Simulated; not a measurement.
Runs of the program on SiC (Moissanite 3C). The structure is cubic, space group F-43m (No. 216). Conventional cell: a = 4.358 Å, b = 4.358 Å, c = 4.358 Å, α = 90.00°, β = 90.00°, γ = 90.00°. Around Si (site symmetry -43m) lie 4 C at 1.89 Å. C (site symmetry -43m) is surrounded by 4 Si at 1.89 Å.

```csv
task,level,potentials or basis,cell,k mesh,cutoff (eV),smearing,basis error allowed,gap on the mesh (eV),pressure (GPa),relaxed volume (Å³/atom)
relaxation of cell and atoms,PBEsol,"all-electron LAPW, scalar-relativistic",relaxed,10 × 10 × 10,-,fermi-dirac 0.05 eV,0.001 eV/atom,1.24,0.0,10.34
phonons,PBEsol,"all-electron LAPW, scalar-relativistic",as given,7 × 7 × 7,373,fermi-dirac 0.05 eV,0.001 eV/atom,(a),-,-
relaxation of cell and atoms,BLYP+D4,"all-electron LAPW, scalar-relativistic",relaxed,10 × 10 × 10,-,fermi-dirac 0.05 eV,0.001 eV/atom,1.70,0.0,10.31
Born charges and dielectric tensor,PBEsol,all-electron PAW datasets made for the crystal,as given,10 × 10 × 10,380,fixed,-,1.24,-,-
relaxation of cell and atoms,revPBE,"all-electron LAPW, scalar-relativistic",relaxed,10 × 10 × 10,-,fermi-dirac 0.05 eV,0.001 eV/atom,1.39,0.0,(b)
```

Alike in all rows: no spin polarisation.

**Question.** Estimate the missing entries.

**Answer.** (a) 1.48; (b) 10.62.

Caveats: an odd mesh through Γ misses points on the zone boundary, where band edges often lie (some runs); the program warned that the printed levels may be off, so bands, gaps and densities of states are rough (some runs).

The runs don't all hold the same shells in valence.

Runs at the PBE level aren't shown here.

Timing: 5 timed runs behind this took 9.7 to 33 s of wall time each (median 12 s), on one thread of Intel Xeon Platinum 8375C (Ice Lake) or Intel Xeon Platinum 8488C (Sapphire Rapids). Of these: PBEsol cell relaxation (2 atoms), 9.7 s; BLYP+D4 cell relaxation (2 atoms), 12 s; PBEsol phonon run, 12 s; revPBE cell relaxation (2 atoms), 16 s. The times give a sense of scale, and aren't a controlled comparison. The hosts were shared, and the program was a development build.
